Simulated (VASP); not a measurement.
# Find the fault: Ni, spin and orbital moments with spin-orbit coupling

Ni, Im-3m (no. 229), 1 atom in the cell. LDA, spin-orbit coupling; PAW potentials Ni (LDA set).

VASP stops with «ERROR: Noncollinear calculations require that VASP is compiled without the flag -DNGXhalf and-DNGZhalf. You probably tried to run a noncollinear calculation (LNONCOLLINEAR=T) with the executable vasp_std. Use vasp_ncl instead!».

The input:

INCAR:
```
PREC = Accurate ; ENCUT = 430
EDIFF = 1E-7 ; NELM = 60
ALGO = Normal ; ISMEAR = 1
SIGMA = 0.1 ; LREAL = F
LASPH = T ; LMAXMIX = 4
LORBIT = 11 ; LWAVE = F
LCHARG = F ; GGA = CA
VOSKOWN = 1 ; GGA_COMPAT = F
ISYM = -1 ; LSORBIT = T
LORBMOM = T ; MAGMOM = 0 0 1.5
NBANDS = 24 ; AMIX = 0.2
BMIX = 1E-4 ; AMIX_MAG = 0.8
BMIX_MAG = 1E-4
```

KPOINTS:
```
Automatic mesh
0
Gamma
  11 11 11
  0 0 0
```

POSCAR:
```
Ni
1.0
   -1.3837154700      1.3837154700      1.3837154700
    1.3837154700     -1.3837154700      1.3837154700
    1.3837154700      1.3837154700     -1.3837154700
Ni
1
Direct
    0.0000000000      0.0000000000      0.0000000000
```

Commands:
```
cat potpaw_LDA.64/Ni/POTCAR > POTCAR
mpirun -np 4 vasp_std > vasp.out
```

## Answer

Cause: spin-orbit coupling asked of the collinear program. Spin-orbit coupling mixes the two spins, which only vasp_ncl can describe.

Changes that mend it:
```
- vasp_std
+ vasp_ncl
```

The faulty run was also given a lower NELM, to keep it short.
